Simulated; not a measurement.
Debugging relaxations under a series of pressures of AlIr, space group Pm-3m (Python API).

The script, `alir_compress.py`:
```python
# -*- coding: utf-8 -*-
'''Volume and enthalpy of AlIr against pressure.'''

import dft as az
import numpy as np
import pandas as pd

def edges_and_angles(cell):
    cell = np.asarray(cell)
    a, b, c = np.linalg.norm(cell, axis=1)
    cosines = cell[1] @ cell[2] / (b * c), cell[0] @ cell[2] / (a * c), cell[0] @ cell[1] / (a * b)
    return (a, b, c, *np.degrees(np.arccos(cosines)))

alir = (
    az.Lattice.of((2.994555, 0.0, 0.0), (0.0, 2.994555, 0.0), (0.0, 0.0, 2.994555))
    .atom('Al', (0.0, 0.0, 0.0))
    .atom('Ir', (0.5, 0.5, 0.5))
)

model = (
    alir.calculation()
    .pseudopotentials('paw')
    .occupations(az.OccupationsMethod.FERMI_DIRAC, width=100 * az.meV)
    .kpoints(10, center='gamma')
    .functional('r2SCAN', dispersion='d3bjatm')
    .basis(30 * az.bohr)
)

# H = F + PV, with 1 GPa A^3 = 1/160.21766 eV
rows = []
for pressure in [0, 10, 20, 30, 40]:
    res = model.relax(cell=True, pressure=pressure, max_steps=30).run()
    cell = res.lattice.cell_ang
    n_atoms = len(res.lattice.sites)
    volume = abs(np.linalg.det(cell)) / n_atoms
    enthalpy = res.report['free_energy_ev'] / n_atoms + pressure * volume / 160.21766
    rows.append((pressure, volume, enthalpy, *edges_and_angles(cell)))
    print(f'{pressure} GPa done: {volume:.4f} A^3/atom')

table = pd.DataFrame(rows, columns=['P_GPa', 'V_A3_atom', 'H_eV_atom', 'a', 'b', 'c', 'alpha', 'beta', 'gamma'])
print(table.round(4).to_string(index=False))
p, v = np.array([row[0] for row in rows], float), np.array([row[1] for row in rows])
print('mean bulk modulus between rows (GPa):', np.round(-np.diff(p) / np.diff(np.log(v)), 1))
```

```console
$ python alir_compress.py
Traceback (most recent call last):
  File "alir_compress.py", line 26, in <module>
    .basis(30 * az.bohr)
     ~~~~~^^^^^^^^^^^^^^
  ...
dft.errors.InputError: .basis: cutoff is an energy (a number in eV, or e.g. 30 * az.Ry), got a length: Length(angstrom=15.87531632709)
```
(Library frames cut from the traceback.)

What is wrong, and how is it mended?

The fault: the cutoff is given as a length, not an energy. The correction:

```diff
--- before
+++ after
@@ -25,3 +25,3 @@
     .functional('r2SCAN', dispersion='d3bjatm')
-    .basis(30 * az.bohr)
+    .basis(24 * az.Ha)
 )
```

The mended script runs so:

```console
$ python alir_compress.py
0 GPa done: 13.3256 A^3/atom
10 GPa done: 12.8539 A^3/atom
20 GPa done: 12.4576 A^3/atom
30 GPa done: 12.1188 A^3/atom
40 GPa done: 11.8215 A^3/atom
 P_GPa  V_A3_atom  H_eV_atom      a      b      c  alpha  beta  gamma
     0    13.3256 -6245.8193 2.9870 2.9870 2.9870   90.0  90.0   90.0
    10    12.8539 -6245.0028 2.9514 2.9514 2.9514   90.0  90.0   90.0
    20    12.4576 -6244.2133 2.9207 2.9207 2.9207   90.0  90.0   90.0
    30    12.1188 -6243.4466 2.8940 2.8940 2.8940   90.0  90.0   90.0
    40    11.8215 -6242.6996 2.8701 2.8701 2.8701   90.0  90.0   90.0
mean bulk modulus between rows (GPa): [277.5 319.3 362.7 402.6]
```

Caveats:
- Total energies depend on the potentials; only differences at equal settings carry meaning.
- At a fixed pressure a relaxation lowers the enthalpy F + PV, while F alone can rise.
- Dispersion corrections can be off by several per cent in the lattices of metals, and by several GPa in the pressure at a fixed cell.
- The mesh is modest for a metal, so energies can be off by several to tens of meV an atom and pressures by half a GPa or more; differences at equal mesh fare better.
- Spin-orbit coupling, which matters for elements this heavy, is left out.
- This cell is a computed structure, which may not be the phase found in nature.
- Symmetry holds the cell in this phase, whether or not it is the stable one at each pressure.
- Finished in 92 s on 1 thread of Arm Neoverse V2, on a shared host, peak memory 0.53 GiB.
